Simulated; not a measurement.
# ZnIn2Te4: a Te atom hops into a vacancy

One Te atom is taken out of a 1×1×2 supercell of ZnIn2Te4. How high is the barrier for its neighbour Te11, 4.34 Å away, to move into the hole? The program relaxes both ends, then the band.

The COD entry's cell or inner coordinates are ideal or old and differ from later refinements, so a difference from it is no clean test against experiment.

All numbers below are computed with an electronic-structure code (DFT PBEsol, plane waves, PAW, scalar-relativistic, no spin polarisation).

## (1) The structure to begin with

The cell holds 13 atoms (In4Te7Zn2): a = 6.146 Å, b = 6.146 Å, c = 15.051 Å, α = 65.90°, β = 65.90°, γ = 90.00°.

The empty site lies at (7.65, 7.66, -4.60) Å, and Te11 starts at (4.60, 7.66, -7.69) Å. All atoms were shaken by about 0.02 Å to break the symmetry.

As a file:

```xyz
13
Lattice="0.0000 6.1459 0.0000 6.1459 0.0000 0.0000 6.1459 6.1459 -12.2879" Properties=species:S:1:pos:R:3 pbc="T T T"
In    3.0729    3.1052   -0.0027
In    3.0531    6.1444   -3.1010
Zn   -0.0091   -0.0093    0.0124
Te    4.6165    4.6155   -4.6084
Te    1.5387    4.6210   -1.5380
Te    4.5939    1.5073   -1.5288
In    6.1443    6.1470   -6.1754
In    6.1351    9.2191   -9.2120
Zn    3.0519    3.0645   -6.1326
Te    7.6834    7.6656  -10.7678
Te    4.6010    7.6625   -7.6915
Te   10.7844   10.7761  -10.7825
Te    7.6936    4.5908   -7.6848
```

## (2) Relaxing the ends and the band

crystal.atoms is the first end and neb.final_atoms the second, which differs in Te11 alone.

input.yaml

```yaml
crystal:
  lattice:
    - [0.0, 6.145947, -2.5e-07]
    - [6.145947, 0.0, -2.5e-07]
    - [6.1459465, 6.1459465, -12.2878785]
  atoms:
    - { symbol: In, position: [0.50503443, 0.49977033, 0.0002157] }
    - { symbol: In, position: [0.74738804, 0.24440415, 0.2523648] }
    - { symbol: Zn, position: [-0.00050747, -0.0004689, -0.00100541] }
    - { symbol: Te, position: [0.37594482, 0.37611486, 0.37503292] }
    - { symbol: Te, position: [0.62672368, 0.12519451, 0.12516141] }
    - { symbol: Te, position: [0.12083031, 0.62304374, 0.12441748] }
    - { symbol: In, position: [0.49761573, 0.49717236, 0.50255911] }
    - { symbol: In, position: [0.75034261, 0.24854579, 0.74968293] }
    - { symbol: Zn, position: [-0.00044933, -0.00251103, 0.4990771] }
    - { symbol: Te, position: [0.37096688, 0.37385882, 0.87629368] }
    - { symbol: Te, position: [0.62080839, 0.12267173, 0.62594559] }
    - { symbol: Te, position: [0.8758735, 0.87722807, 0.87749158] }
    - { symbol: Te, position: [0.12156787, 0.62642135, 0.62539373] }
kpoints:
  mp_grid: { grid: [3, 3, 1] }
magnetization:
  spin_polarized: false
scf:
  occupations: { method: cold, width: 0.15 }
hamiltonian:
  pseudopotentials: { kind: paw }
  xc: pbesol
basis:
  ecutwfc: 420
neb:
  images: 5
  relax_end_points: true
  climbing: true
  f_tol: 0.1
  max_iterations: 40
  order_check: false
  final_atoms:
    - { symbol: In, position: [0.50503443, 0.49977033, 0.0002157] }
    - { symbol: In, position: [0.74738804, 0.24440415, 0.2523648] }
    - { symbol: Zn, position: [-0.00050747, -0.0004689, -0.00100541] }
    - { symbol: Te, position: [0.37594482, 0.37611486, 0.37503292] }
    - { symbol: Te, position: [0.62672368, 0.12519451, 0.12516141] }
    - { symbol: Te, position: [0.12083031, 0.62304374, 0.12441748] }
    - { symbol: In, position: [0.49761573, 0.49717236, 0.50255911] }
    - { symbol: In, position: [0.75034261, 0.24854579, 0.74968293] }
    - { symbol: Zn, position: [-0.00044933, -0.00251103, 0.4990771] }
    - { symbol: Te, position: [0.37096688, 0.37385882, 0.87629368] }
    - { symbol: Te, position: [0.8712254, 0.86953757, 0.37475286] }
    - { symbol: Te, position: [0.8758735, 0.87722807, 0.87749158] }
    - { symbol: Te, position: [0.12156787, 0.62642135, 0.62539373] }
```

Launch:

```sh
$ dft run input.yaml --threads 4 --pin off --max-ram 8192MiB --backend cpu --events-out ev --progress --plain --runs-dir out
```

Log, shortened:

```text
Warning: neb: disabling space-group detection — the band's intermediate images generally break the endpoint symmetry, so no spatial operation reduces the k-mesh or symmetrises the density, except that a semilocal band can use its path's symmetry ahead of convergence; time reversal is [...]
Warning: RAYON_NUM_THREADS=4 ignored (pool sized by the plan → 4); use --threads N
[...]
Pseudopotentials: kind: paw
Pseudopotential: In, paw, valence charge 13, recommended cutoff 420 eV (normal), In.paw
Pseudopotential: Zn, paw, valence charge 12, recommended cutoff 420 eV (normal), Zn.paw
Pseudopotential: Te, paw, valence charge 16, recommended cutoff 420 eV (normal), Te.paw
Functional definition: PBEsol
[...]
parallel-image band execution: 2 concurrent image workers
NEB image 0
Crystal: 13 atoms, lattice volume = 464.146 Å³
Basis set: ecut = 420 eV, 9077 PW (Γ), exchange–correlation on 90×90×216 points (8 copies of the dense FFT grid, shifted against one another)
Bands: 113, of which v1, the nominal top of the filled ones, is band 94 counted from 1 (93 counted from 0)
Symmetry: 1 space group operations
k-points: 5 of 9 (time reversal used)
[...]
SCF iter   1: F=—  HF=-76974.157404 eV  |F-HF|=—  |Δ(HF+E_count)|=         —  Δρ=2.94e-3  dr2=1.03e-1  ethr=1.77e-3  ⟨swp⟩=6.6  Hψ=2347  notcnv=0
[...]
SCF iter  17: F=-76974.432255 eV  HF=-76974.432255 eV  |F-HF|=4.23e-9  |Δ(HF+E_count)|=   1.35e-7  S|Δr|=  1.88e-11  Δρ=2.24e-6  dr2=2.90e-8  ethr=3.83e-11  ⟨swp⟩=4.0  Hψ=1720  notcnv=0
[...]
NSCF: frozen V_eff on 5 k-points
NEB image 6
[...]
NSCF: frozen V_eff on 5 k-points
NEB end point (image 0): max|allowed force component| = 1.771e0 eV/Å (the criterion of neb.relax_end_points is 2.000e-2)
```

## (3) The output, continued

Output, continued, shortened:

```text
NEB end point (image 6): max|allowed force component| = 1.741e0 eV/Å (the criterion of neb.relax_end_points is 2.000e-2)
NEB image 0, for its relaxation
[...]
WARN: on these k-points the computed levels leave a gap of 0.2668 eV at the electron count, 1.8 widths of the cold smearing (0.1500 eV); against the step filling of these same bands (every level under the gap full, every level over it empty) smearing changes F+E_penalty+E_count by +12.490 [...]
NEB image 0, for its relaxation
[...]
WARN: on these k-points the computed levels leave a gap of 0.2668 eV at the electron count, 1.8 widths of the cold smearing (0.1500 eV); against the step filling of these same bands (every level under the gap full, every level over it empty) smearing changes F+E_penalty+E_count by +12.490 [...]
NEB image 0, for its relaxation
[...]
WARN: on these k-points the computed levels leave a gap of 0.2668 eV at the electron count, 1.8 widths of the cold smearing (0.1500 eV); against the step filling of these same bands (every level under the gap full, every level over it empty) smearing changes F+E_penalty+E_count by +12.490 [...]
NEB image 0, for its relaxation
[...]
WARN: on these k-points the computed levels leave a gap of 0.2668 eV at the electron count, 1.8 widths of the cold smearing (0.1500 eV); against the step filling of these same bands (every level under the gap full, every level over it empty) smearing changes F+E_penalty+E_count by +12.490 [...]
NEB image 0, for its relaxation
[...]
WARN: on these k-points the computed levels leave a gap of 0.2668 eV at the electron count, 1.8 widths of the cold smearing (0.1500 eV); against the step filling of these same bands (every level under the gap full, every level over it empty) smearing changes F+E_penalty+E_count by +12.490 [...]
NEB image 0, for its relaxation
[...]
WARN: on these k-points the computed levels leave a gap of 0.2668 eV at the electron count, 1.8 widths of the cold smearing (0.1500 eV); against the step filling of these same bands (every level under the gap full, every level over it empty) smearing changes F+E_penalty+E_count by +12.490 [...]
NEB image 0, for its relaxation
[...]
WARN: on these k-points the computed levels leave a gap of 0.2668 eV at the electron count, 1.8 widths of the cold smearing (0.1500 eV); against the step filling of these same bands (every level under the gap full, every level over it empty) smearing changes F+E_penalty+E_count by +12.490 [...]
NEB image 0, for its relaxation
[...]
WARN: on these k-points the computed levels leave a gap of 0.2668 eV at the electron count, 1.8 widths of the cold smearing (0.1500 eV); against the step filling of these same bands (every level under the gap full, every level over it empty) smearing changes F+E_penalty+E_count by +12.490 [...]
NEB image 0, for its relaxation
[...]
WARN: on these k-points the computed levels leave a gap of 0.2668 eV at the electron count, 1.8 widths of the cold smearing (0.1500 eV); against the step filling of these same bands (every level under the gap full, every level over it empty) smearing changes F+E_penalty+E_count by +12.490 [...]
NEB image 0, for its relaxation
[...]
WARN: on these k-points the computed levels leave a gap of 0.2668 eV at the electron count, 1.8 widths of the cold smearing (0.1500 eV); against the step filling of these same bands (every level under the gap full, every level over it empty) smearing changes F+E_penalty+E_count by +12.490 [...]
NEB image 0
[...]
WARN: on these k-points the computed levels leave a gap of 0.2668 eV at the electron count, 1.8 widths of the cold smearing (0.1500 eV); against the step filling of these same bands (every level under the gap full, every level over it empty) smearing changes F+E_penalty+E_count by +12.490 [...]
NSCF: frozen V_eff on 5 k-points
NEB end point (image 0): relaxed in 114 SCF iterations, 2.552589 eV lower, largest move of an atom 0.852 Å; not tested for a saddle point
NEB image 6, for its relaxation
[...]
WARN: on these k-points the computed levels leave a gap of 0.2668 eV at the electron count, 1.8 widths of the cold smearing (0.1500 eV); against the step filling of these same bands (every level under the gap full, every level over it empty) smearing changes F+E_penalty+E_count by +12.490 [...]
  atoms:
    - { symbol: In, position: [0.49486562070491263, 0.4498946545776888, 0.0026238016953331546] }
    - { symbol: In, position: [0.7525923363658156, 0.12751539704311893, 0.2767204686260379] }
    - { symbol: Zn, position: [-0.0052837506269644485, -0.07242424171237224, 0.006103392525859833] }
    - { symbol: Te, position: [0.36235681380423335, 0.37469663148691923, 0.3582758098046324] }
    - { symbol: Te, position: [0.5982437842406784, 0.025657386116277214, 0.13418296937696128] }
    - { symbol: Te, position: [0.1119870937814213, 0.5768240739831291, 0.14442343448218237] }
    - { symbol: In, position: [0.38767193070432066, 0.6269964096877292, 0.478559060005635] }
    - { symbol: In, position: [0.780142974951613, 0.315752864362027, 0.7074819938338495] }
    - { symbol: Zn, position: [0.054994522469620666, -0.019297771270096797, 0.5133791416785539] }
    - { symbol: Te, position: [0.33158917266032273, 0.3352905024740761, 0.8748970076369262] }
    - { symbol: Te, position: [0.8520067530825253, 0.6747837715875249, 0.4733606352586352] }
    - { symbol: Te, position: [0.8768975222462392, 0.8664533956286011, 0.8620151296312693] }
    - { symbol: Te, position: [0.1392831906152614, 0.7027356260353773, 0.6750114104441243] }
```

It took 16 min on 4 threads of Intel Xeon Platinum 8488C (Sapphire Rapids), shared host; peak memory 2.3 GiB.

## (4) Images and barrier

The 5 inner images lie between the fixed ends 0 and 6. Energy is taken from image 0, and the path length is the program's own coordinate along the band.

| image | path (Å) | energy (eV) | Te11 x y z (Å) | band force (eV/Å) |
| --- | --- | --- | --- | --- |
| 0 | 0.000 | 0.0000 | 4.77 7.52 -7.40 | - |
| 1 | 1.390 | 0.6939 | 5.59 8.21 -6.82 | 0.010 |
| 2 | 2.781 | 1.0502 | 6.61 8.42 -6.42 | 0.051 |
| 3* | 4.171 | 1.6292 | 7.06 8.15 -5.82 | 0.006 |
| 4 | 5.314 | 1.0224 | 7.50 7.99 -5.12 | 0.022 |
| 5 | 6.457 | 0.4704 | 7.61 7.96 -4.80 | 0.009 |
| 6 | 7.599 | 0.0038 | 7.49 7.88 -4.58 | - |

The star marks the climbing image.

image, energy (eV) and a bar:
```
        0      0.000 
        1      0.694 #############
        2      1.050 ###################
        3      1.629 ##############################
        4      1.022 ###################
        5      0.470 #########
        6      0.004
```

How the highest energy settled:

| iteration | highest image above image 0 (eV) | largest band force (eV/Å) |
| --- | --- | --- |
| 1 | 87.6908 | 343.841 |
| 3 | 19.4553 | 65.759 |
| 5 | 4.8763 | 14.250 |
| 7 | 2.3084 | 3.066 |
| 9 | 1.7914 | 1.123 |
| 11 | 1.5141 | 0.398 |
| 13 | 1.6508 | 0.314 |
| 15 | 1.6358 | 0.114 |
| 17 | 1.6301 | 0.425 |
| 19 | 1.6293 | 0.260 |
| 20 | 1.6292 | 0.051 |

Positions of all images (Å):

```xyz
13
Lattice="0.000 6.146 0.000 6.146 0.000 0.000 6.146 6.146 -12.288" Properties=species:S:1:pos:R:3 pbc="T T T" image=0 dE=0.0000
In    2.993    3.056   -0.085
In    2.580    6.183   -3.367
Zn   -0.244   -0.080   -0.105
Te    4.638    4.487   -4.389
Te    1.118    4.408   -1.672
Te    4.554    1.490   -1.824
In    6.656    6.270   -5.506
In    6.204    9.187   -9.192
Zn    3.595    3.502   -6.511
Te    7.637    7.386  -10.807
Te    4.765    7.521   -7.399
Te   10.566   10.892  -10.618
Te    7.899    4.808   -7.737
13
Lattice="0.000 6.146 0.000 6.146 0.000 0.000 6.146 6.146 -12.288" Properties=species:S:1:pos:R:3 pbc="T T T" image=1 dE=0.6939
In    2.968    2.987   -0.093
In    2.476    6.074   -3.295
Zn   -0.361   -0.127   -0.136
Te    4.518    4.390   -4.278
Te    1.021    4.301   -1.611
Te    4.475    1.422   -1.855
In    6.699    5.907   -5.478
In    6.405    9.242   -9.278
Zn    3.444    3.579   -6.465
Te    7.596    7.286  -10.886
Te    5.592    8.213   -6.820
Te   10.561   10.797  -10.599
Te    8.072    5.039   -7.905
13
Lattice="0.000 6.146 0.000 6.146 0.000 0.000 6.146 6.146 -12.288" Properties=species:S:1:pos:R:3 pbc="T T T" image=2 dE=1.0502
In    2.950    2.955   -0.083
In    2.513    5.941   -3.303
Zn   -0.367   -0.126   -0.106
Te    4.487    4.243   -4.444
Te    1.001    4.292   -1.569
Te    4.450    1.373   -1.853
In    6.774    5.772   -5.491
In    6.506    9.326   -9.156
Zn    2.763    3.605   -6.247
Te    7.546    7.323  -10.847
Te    6.610    8.422   -6.423
Te   10.587   10.735  -10.589
Te    8.156    5.247   -8.074
13
Lattice="0.000 6.146 0.000 6.146 0.000 0.000 6.146 6.146 -12.288" Properties=species:S:1:pos:R:3 pbc="T T T" image=3 dE=1.6292
In    2.781    3.058   -0.032
In    2.484    6.326   -3.400
Zn   -0.408    0.005   -0.075
Te    4.505    4.429   -4.402
Te    0.982    4.501   -1.649
Te    4.433    1.576   -1.775
In    6.795    5.324   -5.880
In    6.289    9.143   -8.693
Zn    3.037    3.493   -6.308
Te    7.438    7.415  -10.751
Te    7.056    8.146   -5.817
Te   10.623   10.687  -10.592
Te    8.468    5.005   -8.294
13
Lattice="0.000 6.146 0.000 6.146 0.000 0.000 6.146 6.146 -12.288" Properties=species:S:1:pos:R:3 pbc="T T T" image=4 dE=1.0224
In    2.822    3.104    0.002
In    2.752    6.350   -3.205
Zn   -0.294    0.024   -0.040
Te    4.546    4.436   -4.499
Te    1.085    4.570   -1.728
Te    4.600    1.682   -1.710
In    6.611    5.502   -6.115
In    5.891    8.964   -8.667
Zn    3.135    3.370   -6.413
Te    7.482    7.479  -10.732
Te    7.495    7.990   -5.122
Te   10.616   10.792  -10.637
Te    8.248    4.843   -8.289
13
Lattice="0.000 6.146 0.000 6.146 0.000 0.000 6.146 6.146 -12.288" Properties=species:S:1:pos:R:3 pbc="T T T" image=5 dE=0.4704
In    2.904    3.116    0.065
In    2.956    6.244   -3.125
Zn   -0.156   -0.050    0.014
Te    4.732    4.555   -4.663
Te    1.201    4.531   -1.713
Te    4.706    1.665   -1.600
In    6.276    6.149   -6.509
In    5.937    8.714   -8.734
Zn    2.966    3.432   -6.180
Te    7.647    7.393  -10.697
Te    7.608    7.957   -4.799
Te   10.720   10.753  -10.542
Te    8.001    4.646   -8.158
13
Lattice="0.000 6.146 0.000 6.146 0.000 0.000 6.146 6.146 -12.288" Properties=species:S:1:pos:R:3 pbc="T T T" image=6 dE=0.0038
In    3.067    3.011    0.075
In    3.110    6.207   -3.099
Zn    0.061   -0.233    0.090
Te    4.764    4.764   -4.894
Te    1.382    4.425   -1.691
Te    4.889    1.524   -1.483
In    6.021    6.637   -6.795
In    6.104    8.717   -8.931
Zn    2.642    3.589   -5.787
Te    7.875    7.265  -10.642
Te    7.494    7.879   -4.582
Te   10.792   10.692  -10.475
Te    7.805    4.628   -7.911
```

## (5) Outcome

```
                    quantity                                                                   value
      relaxation of the ends  2.553 eV lower, moves up to 0.85 Å; 2.510 eV lower, moves up to 0.80 Å
            barrier forwards                                                                 1.63 eV
           barrier backwards                                                                 1.63 eV
second end relative to first                                                               +0.004 eV
               highest image                                                   3 of 0 to 6, climbing
             band iterations                                                                      20
```

What this shows: The barrier from the first end is 1.63 eV, 63 times kT at 300 K; with a typical attempt rate of 10^13 per second that is roughly 10^-14 events a second. The ends differ by 4 meV at most. The input switches the test of curvatures off, so the top was not shown to be a first-order saddle. In 13 atoms the vacancy feels its images, and neither cell size nor mesh was tested. The k-mesh is coarse for this cell.
